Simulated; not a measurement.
# NaF: 30 steps of 2.0 fs from 1200 K

The calculation used DFT, r2SCAN, all-electron LAPW, scalar-relativistic.

Command: `dft run input.yaml --threads 2 --pin off --max-ram 4096MiB --backend cpu --events-out ev --progress --plain --runs-dir out` The run took 15 min on 2 threads of Arm Neoverse V1, on a shared host, peak memory 0.6 GiB.

```yaml
crystal:
  lattice:
    - [0.0, 4.64, 4.64]
    - [2.32, 0.0, 2.32]
    - [2.32, 2.32, 0.0]
  atoms:
    - { symbol: Na, position: [0.0, 0.0, 0.0] }
    - { symbol: Na, position: [0.5, 0.0, 0.0] }
    - { symbol: F, position: [0.25, 0.5, 0.5] }
    - { symbol: F, position: [0.75, 0.5, 0.5] }
kpoints:
  mp_grid: { grid: [4, 7, 7] }
scf:
  occupations: { method: fermi_dirac, width: 0.08 }
hamiltonian:
  xc: r2scan
  pseudopotentials: { kind: all_electron, lapw: { basis_error: 0.001 } }
output:
  forces: true
  stress: true
md:
  timestep: 2.0
  n_steps: 30
  ensemble: nve
  temperature: 1200
  initial_velocities: maxwell_boltzmann
  seed: 738053
```

The cell comes from COD entry 9007458, which wasn't checked; take it as a given geometry.

Each frame lists Cartesian positions (Å) and forces (eV/Å). Free energies count from the first step, -14291.0951 eV.

Step 0 (t = 0.0 fs): E = 0.0 meV, T = 1200 K, conserved energy 0.0 meV

```
Na    0.0000    0.0000    0.0000     0.000   0.000   0.000
Na    0.0000    2.3200    2.3200     0.000   0.000   0.000
F     2.3200    2.3200    2.3200     0.000   0.000   0.000
F     2.3200    4.6400    4.6400     0.000   0.000   0.000
```

Step 1 (t = 2.0 fs): E = +3.4 meV, T = 1191 K, conserved energy 0.0 meV

```
Na    0.0122   -0.0183    0.0106    -0.065   0.068  -0.021
Na    0.0073    2.3250    2.3071    -0.034  -0.001   0.032
F     2.3229    2.3279    2.3177    -0.015  -0.007   0.028
F     2.2935    4.6482    4.6452     0.114  -0.059  -0.038
```

Step 2 (t = 4.0 fs): E = +13.8 meV, T = 1165 K, conserved energy 0.0 meV

```
Na    0.0243   -0.0366    0.0211    -0.143   0.135  -0.043
Na    0.0145    2.3300    2.2942    -0.060  -0.003   0.062
F     2.3258    2.3358    2.3154    -0.029  -0.009   0.055
F     2.2673    4.6563    4.6502     0.233  -0.123  -0.074
```

Step 3 (t = 6.0 fs): E = +30.6 meV, T = 1122 K, conserved energy 0.0 meV

```
Na    0.0362   -0.0546    0.0316    -0.234   0.200  -0.064
Na    0.0216    2.3350    2.2815    -0.080  -0.004   0.090
F     2.3286    2.3436    2.3132    -0.044  -0.008   0.082
F     2.2415    4.6642    4.6552     0.357  -0.188  -0.108
```

Step 4 (t = 8.0 fs): E = +54.0 meV, T = 1062 K, conserved energy 0.0 meV

```
Na    0.0477   -0.0722    0.0419    -0.337   0.264  -0.085
Na    0.0285    2.3400    2.2689    -0.093  -0.006   0.117
F     2.3313    2.3515    2.3112    -0.059  -0.003   0.106
F     2.2165    4.6717    4.6599     0.489  -0.255  -0.139
```

Step 5 (t = 10.0 fs): E = +83.1 meV, T = 987 K, conserved energy +0.1 meV

```
Na    0.0586   -0.0894    0.0522    -0.453   0.324  -0.105
Na    0.0353    2.3450    2.2565    -0.103  -0.009   0.143
F     2.3339    2.3593    2.3094    -0.072   0.004   0.129
F     2.1924    4.6786    4.6643     0.628  -0.319  -0.168
```

Step 6 (t = 12.0 fs): E = +117.2 meV, T = 899 K, conserved energy +0.1 meV

```
Na    0.0688   -0.1061    0.0622    -0.577   0.380  -0.123
Na    0.0420    2.3500    2.2443    -0.109  -0.011   0.168
F     2.3364    2.3671    2.3079    -0.085   0.012   0.148
F     2.1696    4.6850    4.6684     0.772  -0.381  -0.194
```

Step 7 (t = 14.0 fs): E = +155.1 meV, T = 802 K, conserved energy +0.2 meV

```
Na    0.0780   -0.1222    0.0720    -0.707   0.430  -0.139
Na    0.0484    2.3550    2.2325    -0.114  -0.013   0.193
F     2.3386    2.3750    2.3066    -0.097   0.021   0.164
F     2.1484    4.6905    4.6721     0.918  -0.437  -0.218
```

Step 8 (t = 16.0 fs): E = +195.0 meV, T = 699 K, conserved energy +0.4 meV

```
Na    0.0860   -0.1375    0.0816    -0.837   0.474  -0.154
Na    0.0547    2.3599    2.2209    -0.117  -0.015   0.218
F     2.3407    2.3829    2.3057    -0.107   0.029   0.175
F     2.1291    4.6951    4.6754     1.061  -0.487  -0.239
```

Step 9 (t = 18.0 fs): E = +234.9 meV, T = 597 K, conserved energy +0.5 meV

```
Na    0.0926   -0.1520    0.0910    -0.959   0.511  -0.168
Na    0.0608    2.3648    2.2097    -0.120  -0.017   0.245
F     2.3426    2.3909    2.3052    -0.115   0.035   0.181
F     2.1119    4.6988    4.6781     1.194  -0.530  -0.258
```

Step 10 (t = 20.0 fs): E = +272.8 meV, T = 500 K, conserved energy +0.6 meV

```
Na    0.0976   -0.1657    0.1001    -1.065   0.543  -0.180
Na    0.0666    2.3697    2.1989    -0.124  -0.017   0.272
F     2.3442    2.3989    2.3050    -0.120   0.040   0.182
F     2.0971    4.7014    4.6804     1.309  -0.566  -0.274
```

Step 11 (t = 22.0 fs): E = +306.3 meV, T = 413 K, conserved energy +0.7 meV

```
Na    0.1008   -0.1784    0.1088    -1.147   0.570  -0.192
Na    0.0723    2.3746    2.1886    -0.130  -0.017   0.301
F     2.3456    2.4070    2.3052    -0.122   0.043   0.177
F     2.0850    4.7028    4.6821     1.398  -0.596  -0.286
```

Step 12 (t = 24.0 fs): E = +333.6 meV, T = 343 K, conserved energy +0.8 meV

```
Na    0.1020   -0.1902    0.1173    -1.198   0.593  -0.205
Na    0.0777    2.3794    2.1788    -0.137  -0.015   0.333
F     2.3468    2.4153    2.3058    -0.120   0.042   0.166
F     2.0757    4.7031    4.6832     1.455  -0.620  -0.295
```

Step 13 (t = 26.0 fs): E = +353.4 meV, T = 292 K, conserved energy +0.9 meV

```
Na    0.1013   -0.2010    0.1253    -1.212   0.614  -0.218
Na    0.0829    2.3842    2.1696    -0.147  -0.013   0.367
F     2.3477    2.4235    2.3067    -0.115   0.038   0.150
F     2.0694    4.7020    4.6837     1.475  -0.640  -0.298
```

Step 14 (t = 28.0 fs): E = +365.0 meV, T = 262 K, conserved energy +0.9 meV

```
Na    0.0985   -0.2108    0.1331    -1.189   0.633  -0.234
Na    0.0879    2.3890    2.1609    -0.159  -0.009   0.403
F     2.3483    2.4319    2.3079    -0.107   0.031   0.128
F     2.0661    4.6997    4.6836     1.455  -0.655  -0.297
```

Step 15 (t = 30.0 fs): E = +368.5 meV, T = 253 K, conserved energy +0.8 meV

```
Na    0.0938   -0.2195    0.1404    -1.131   0.649  -0.252
Na    0.0926    2.3937    2.1530    -0.174  -0.004   0.441
F     2.3488    2.4403    2.3093    -0.095   0.020   0.101
F     2.0657    4.6960    4.6829     1.399  -0.664  -0.289
```

Step 16 (t = 32.0 fs): E = +364.9 meV, T = 262 K, conserved energy +0.7 meV

```
Na    0.0871   -0.2271    0.1473    -1.041   0.660  -0.273
Na    0.0970    2.3985    2.1457    -0.191   0.000   0.480
F     2.3490    2.4488    2.3110    -0.079   0.005   0.070
F     2.0682    4.6910    4.6816     1.312  -0.666  -0.276
```

Step 17 (t = 34.0 fs): E = +355.6 meV, T = 286 K, conserved energy +0.6 meV

```
Na    0.0787   -0.2336    0.1538    -0.928   0.666  -0.297
Na    0.1011    2.4032    2.1393    -0.210   0.004   0.519
F     2.3491    2.4573    2.3128    -0.061  -0.013   0.035
F     2.0734    4.6846    4.6797     1.200  -0.657  -0.257
```

Step 18 (t = 36.0 fs): E = +342.2 meV, T = 320 K, conserved energy +0.5 meV

```
Na    0.0687   -0.2390    0.1597    -0.799   0.664  -0.323
Na    0.1048    2.4080    2.1338    -0.231   0.007   0.558
F     2.3491    2.4658    2.3147    -0.041  -0.034  -0.002
F     2.0810    4.6769    4.6774     1.071  -0.637  -0.233
```

Step 19 (t = 38.0 fs): E = +326.5 meV, T = 360 K, conserved energy +0.4 meV

```
Na    0.0574   -0.2433    0.1651    -0.664   0.652  -0.350
Na    0.1081    2.4128    2.1292    -0.252   0.007   0.595
F     2.3490    2.4741    2.3166    -0.019  -0.059  -0.041
F     2.0907    4.6680    4.6745     0.935  -0.601  -0.204
```

Step 20 (t = 40.0 fs): E = +310.0 meV, T = 403 K, conserved energy +0.3 meV

```
Na    0.0450   -0.2465    0.1700    -0.527   0.630  -0.379
Na    0.1110    2.4176    2.1256    -0.274   0.004   0.630
F     2.3489    2.4824    2.3183     0.004  -0.085  -0.080
F     2.1024    4.6577    4.6713     0.797  -0.548  -0.171
```

Step 21 (t = 42.0 fs): E = +294.1 meV, T = 444 K, conserved energy +0.3 meV

```
Na    0.0316   -0.2486    0.1741    -0.395   0.596  -0.408
Na    0.1135    2.4224    2.1230    -0.295  -0.004   0.659
F     2.3487    2.4905    2.3200     0.028  -0.114  -0.117
F     2.1157    4.6464    4.6677     0.662  -0.478  -0.134
```

Step 22 (t = 44.0 fs):

```
Na    0.0177   -0.2497    0.1776
Na    0.1155    2.4272    2.1216
F     2.3486    2.4984    2.3214
F     2.1303    4.6341    4.6638
```

Step 23 (t = 46.0 fs): E = +268.1 meV, T = 510 K, conserved energy +0.2 meV

```
Na    0.0032   -0.2499    0.1804    -0.157   0.501  -0.461
Na    0.1169    2.4319    2.1213    -0.332  -0.040   0.701
F     2.3486    2.5059    2.3224     0.072  -0.175  -0.184
F     2.1460    4.6210    4.6597     0.417  -0.287  -0.055
```

Step 24 (t = 48.0 fs): E = +259.4 meV, T = 533 K, conserved energy +0.2 meV

```
Na   -0.0114   -0.2492    0.1824    -0.054   0.445  -0.485
Na    0.1178    2.4366    2.1222    -0.347  -0.069   0.710
F     2.3488    2.5132    2.3231     0.092  -0.206  -0.212
F     2.1625    4.6074    4.6555     0.309  -0.169  -0.014
```

Step 25 (t = 50.0 fs): E = +254.0 meV, T = 547 K, conserved energy +0.2 meV

```
Na   -0.0262   -0.2479    0.1836     0.038   0.385  -0.505
Na    0.1181    2.4412    2.1242    -0.358  -0.108   0.711
F     2.3492    2.5200    2.3234     0.109  -0.238  -0.234
F     2.1797    4.5933    4.6513     0.211  -0.039   0.028
```

Step 26 (t = 52.0 fs): E = +251.9 meV, T = 552 K, conserved energy +0.2 meV

```
Na   -0.0410   -0.2458    0.1839     0.119   0.325  -0.521
Na    0.1177    2.4456    2.1275    -0.366  -0.155   0.703
F     2.3497    2.5263    2.3232     0.123  -0.269  -0.250
F     2.1973    4.5792    4.6472     0.124   0.098   0.068
```

Step 27 (t = 54.0 fs): E = +253.0 meV, T = 549 K, conserved energy +0.2 meV

```
Na   -0.0555   -0.2432    0.1834     0.191   0.268  -0.532
Na    0.1168    2.4497    2.1319    -0.369  -0.211   0.687
F     2.3505    2.5320    2.3225     0.132  -0.299  -0.262
F     2.2152    4.5653    4.6431     0.046   0.242   0.106
```

Step 28 (t = 56.0 fs): E = +256.8 meV, T = 540 K, conserved energy +0.3 meV

```
Na   -0.0697   -0.2402    0.1820     0.254   0.215  -0.538
Na    0.1153    2.4535    2.1375    -0.369  -0.275   0.663
F     2.3516    2.5372    2.3213     0.137  -0.327  -0.267
F     2.2332    4.5519    4.6393    -0.022   0.387   0.143
```

Step 29 (t = 58.0 fs): E = +262.9 meV, T = 524 K, conserved energy +0.3 meV

```
Na   -0.0834   -0.2368    0.1796     0.310   0.167  -0.540
Na    0.1131    2.4568    2.1443    -0.364  -0.344   0.631
F     2.3530    2.5417    2.3195     0.136  -0.353  -0.267
F     2.2511    4.5393    4.6358    -0.082   0.530   0.176
```

Step 30 (t = 60.0 fs): E = +270.2 meV, T = 505 K, conserved energy +0.4 meV

```
Na   -0.0967   -0.2331    0.1764     0.359   0.126  -0.536
Na    0.1104    2.4595    2.1520    -0.356  -0.415   0.593
F     2.3546    2.5455    2.3172     0.130  -0.377  -0.262
F     2.2688    4.5278    4.6327    -0.133   0.666   0.205
```

(1) Give the energy and forces of step 22.

(2) What is the mean temperature over the last 16 frames?

Answers

(1) E = +279.9 meV, T = 480 K, conserved energy +0.2 meV
```
Na    0.0177   -0.2497    0.1776    -0.271   0.553  -0.435
Na    0.1155    2.4272    2.1216    -0.315  -0.019   0.683
F     2.3486    2.4984    2.3214     0.051  -0.144  -0.153
F     2.1303    4.6341    4.6638     0.535  -0.390  -0.096
```

(2) 442 K; so short a run of so small a cell isn't equilibrated.
